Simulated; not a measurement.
# Structures of NbW: which is lowest?

Plane-wave DFT with scalar-relativistic PAW potentials, cutoff 420 eV, Γ-centred meshes chosen by cell and gap, Gaussian smearing with energies taken to zero width. Every cell was relaxed (cell and atoms) in a run of its own, within the symmetry of its start. Functional: PBE.

Relaxed structures (starts from databases or built by putting these elements on another compound's sites):
A. Cmcm, 4 atoms in the computed cell, a = 3.086 Å, b = 10.238 Å, c = 4.501 Å; sites (symmetry × multiplicity) Nb m2m × 4, W m2m × 4; start: built
B. Cmmm, 2 atoms in the computed cell, a = 3.228 Å, b = 4.561 Å, c = 4.601 Å; sites (symmetry × multiplicity) Nb mmm × 2, W mmm × 2; start: database
C. P4/mmm, 2 atoms in the computed cell, a = 2.698 Å, c = 4.776 Å; sites (symmetry × multiplicity) Nb 4/mmm × 1, W 4/mmm × 1; start: built

**Question.** Rank them by energy. Could pressure change the order?

**Answer.**
| structure | group | E − E(lowest) (meV/atom) | V (Å³/atom) | gap on mesh (eV) |
| --- | --- | --- | --- | --- |
| B | Cmmm | 0.0 | 16.93 | 0.00 |
| C | P4/mmm | 287 | 17.39 | 0.00 |
| A | Cmcm | 544 | 17.78 | 0.00 |

B is lowest, 287 meV/atom under C. The lowest is also the densest of these, so pressure wouldn't bring one of the others in at first order. Other structures may lie lower than all of these, and vibrations aren't counted.

Spin-orbit coupling is left out, which matters for the bands of heavy elements.

Run times: 3 timed runs behind this (PBE cell relaxation; inputs of 2 to 4 atoms) took 73 s to 8.5 min of wall time each, on one thread of Arm Neoverse V1 or Arm Neoverse V2 (where recorded). Launch command of the longest: `dft run input.yaml --threads 1 --pin off --max-ram 2560MiB --backend cpu --events-out ev --progress --plain --runs-dir out`. Some hosts were shared, and the program was a development build.
